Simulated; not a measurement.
# NbTe2: band structure with HSE06

NbTe2:

```
CELL_PARAMETERS angstrom
3.72046 0.00000 0.00000
-1.86023 3.22202 0.00000
0.00000 0.00000 7.14827
ATOMIC_POSITIONS crystal
Te 0.33333 0.66667 0.25437
Te 0.66667 0.33333 0.74563
Nb 0.00000 0.00000 0.00000
```

Measurements of this composition are mostly on another form, of space group No. 12.

* Program: an electronic-structure code
* Task: band structure
* Functional: HSE06
* Potentials or basis: built-in PAW
* Cutoff: 420 eV (not typed: the program's choice for these potentials)
* k mesh: 6 × 6 × 4
* Occupations: fermi-dirac, width 0.05 eV
* Spin: no spin polarisation
* Path: [["G", "M", "K", "G", "A", "L", "H", "A"], ["L", "M"], ["K", "H"]]
* Points for each segment of the path: 4

- Pressure: -2.5 GPa
- Largest force: 0.301 eV/Å
- Band gap on the k mesh: none (metal or under the smearing width)

Forces in eV/Å, atoms in the order of the input:
```
Te   0.000  0.000 -0.301
Te   0.000  0.000  0.301
Nb   0.000  0.000  0.000
```

Stress tensor (GPa, compression positive):
```
-2.78  0.00  0.00
 0.00 -2.78  0.00
 0.00  0.00 -1.90
```

Levels at the corners of the path, in eV from the Fermi level:
```
point  band 20  band 21  band 22  band 23  band 24  band 25  band 26  band 27
    Γ    -1.13    -0.52    -0.14    -0.14     0.84     0.84     3.88     3.88
    M    -3.23    -3.06    -1.30    -0.97     1.72     2.24     3.21     4.12
    K    -3.38    -3.36    -3.36     1.40     1.58     1.58     2.86     2.86
    Γ    -1.13    -0.52    -0.14    -0.14     0.84     0.84     3.88     3.88
    A    -2.71    -0.15    -0.15     0.47     0.68     0.68     4.17     4.17
    L    -3.17    -2.08    -1.34    -1.02     1.72     2.34     3.53     3.92
    H    -3.86    -3.18    -3.18     0.98     0.98     1.41     3.83     3.83
    A    -2.71    -0.15    -0.15     0.47     0.68     0.68     4.17     4.17
    L    -3.17    -2.08    -1.34    -1.02     1.72     2.34     3.53     3.92
    M    -3.23    -3.06    -1.30    -0.97     1.72     2.24     3.21     4.12
    K    -3.38    -3.36    -3.36     1.40     1.58     1.58     2.86     2.86
    H    -3.86    -3.18    -3.18     0.98     0.98     1.41     3.83     3.83
```

Wall time 86 s on 1 × NVIDIA H100 80GB HBM3 with 2 threads of AMD EPYC 7R13 Processor (Zen 3) (shared host), peak memory 3.3 GiB.

Caveat: spin-orbit coupling is left out, which moves the levels of the heavy elements; this functional lacks dispersion, which binds the layers, so the pressure and a relaxed spacing across them are unreliable; the PAW data sets come from PBE, with cores solved anew for the run's functional, which leaves a small shift of forces and pressure; the thresholds are loose for stress.
